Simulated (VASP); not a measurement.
The system is GaS, a slab with vacuum.

```
CELL_PARAMETERS angstrom
3.58910 0.00000 0.00000
-1.79455 3.10825 0.00000
0.00000 0.00000 30.33059
ATOMIC_POSITIONS crystal
Ga 0.33333 0.66667 0.33213
Ga 0.33333 0.66667 0.41290
Ga 0.66667 0.33333 0.58710
Ga 0.66667 0.33333 0.66787
S 0.66667 0.33333 0.29605
S 0.66667 0.33333 0.44885
S 0.33333 0.66667 0.55115
S 0.33333 0.66667 0.70395
```

Program: VASP 6.6.1. Alike in all runs: task single point; level PBE; potentials or basis VASP PAW PBE potentials, release 64 (Ga_d, S); cell as given; cutoff (eV) 520; smearing gaussian 0.05 eV. Hardware: 1 thread of Intel(R) Xeon(R) Platinum 8488C (Sapphire Rapids) (shared host).

Question: Order these runs on this cell by their wall time, lowest first.
A. spin off; k mesh 6 × 6 × 1; further INCAR settings ALGO = Fast; EDIFF = 1e-07; NBANDS = 48
B. spin SOC, no magnetisation; k mesh 12 × 12 × 1; further INCAR settings ALGO = Fast; EDIFF = 1e-07; NBANDS = 94
C. spin off; k mesh 18 × 18 × 1; further INCAR settings ALGO = Fast; EDIFF = 1e-07; NBANDS = 48

Answer: A (290 s), C (1500 s), B (4000 s).
